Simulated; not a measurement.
# Relaxing NbPd$_{2}$

Theory: DFT PBE, scalar-relativistic, plane waves, PAW. (420 eV cutoff, 12×10×4 k-mesh, Gaussian smearing of 0.10 eV, no spin polarisation)

What was changed: uniaxial strain along c, with a, b and atoms relaxed: +2.0 %.

Input:

```yaml
crystal:
  lattice:
    - [2.8349433586, 0.0, 0.0]
    - [0.0, 3.9327989902, 0.0]
    - [0.0, 0.0, 8.6350681499]
  atoms:
    - { symbol: Nb, position: [0.0, 0.0, 0.0] }
    - { symbol: Nb, position: [0.5, 0.5, 0.5] }
    - { symbol: Pd, position: [0.0, 0.0, 0.6654875343] }
    - { symbol: Pd, position: [0.5, 0.5, 0.8345124657] }
    - { symbol: Pd, position: [0.5, 0.5, 0.1654875343] }
    - { symbol: Pd, position: [0.0, 0.0, 0.3345124657] }
basis:
  ecutwfc: 420
kpoints:
  mp_grid: { grid: [12, 10, 4] }
hamiltonian:
  xc: pbe
scf:
  occupations: { method: gaussian, width: 0.1 }
output:
  forces: true
  stress: true
  eigenvalues: true
relax:
  adjacent_minimum: "off"
  f_tol: 0.008
  max_steps: 40
  cell: { stress_tol: 0.05, fix: [c, angles] }
```

F is the free energy. Steps run on the plane waves of an earlier cell, but the last one, and at times one on the way, on a freshly chosen basis, so a repeated geometry can differ a little in energy. The held parts of the cell keep their stress, so P needn't end at zero.

Steps:

```csv
step,F − F(1) (eV),largest force component (eV/Å),V (Å³/atom),P (GPa)
1,0.0000,0.042,16.046,-1.80
2,-0.0020,0.015,15.978,-0.87
3,-0.0018,0.016,16.051,-1.72
4,-0.0023,0.000,16.017,-1.34
5,-0.0023,0.000,16.017,-1.34
```

Relaxed structure:

```yaml
crystal:
  lattice:
    - [2.84823, 0.00000, 0.00000]
    - [0.00000, 3.90734, 0.00000]
    - [0.00000, 0.00000, 8.63507]
  atoms:
    - { symbol: Nb, position: [0.00000, 0.00000, 0.00000] }
    - { symbol: Nb, position: [0.50000, 0.50000, 0.50000] }
    - { symbol: Pd, position: [0.00000, 0.00000, 0.66496] }
    - { symbol: Pd, position: [0.50000, 0.50000, 0.83504] }
    - { symbol: Pd, position: [0.50000, 0.50000, 0.16496] }
    - { symbol: Pd, position: [0.00000, 0.00000, 0.33504] }
```

Symmetry: Immm, No. 71, orthorhombic system. Conventional cell: a = 2.848 Å, b = 3.907 Å, c = 8.635 Å, α = 90.00°, β = 90.00°, γ = 90.00°. Nb (site symmetry mmm) has 10 Pd at 2.81 to 2.89 Å and 2 Nb at 2.85 Å as nearest neighbours. Pd (site symmetry mm2) has 5 Nb at 2.81 to 2.89 Å and 7 Pd at 2.83 to 2.85 Å as nearest neighbours.

The run converged. The run took of the order of 100 core-seconds.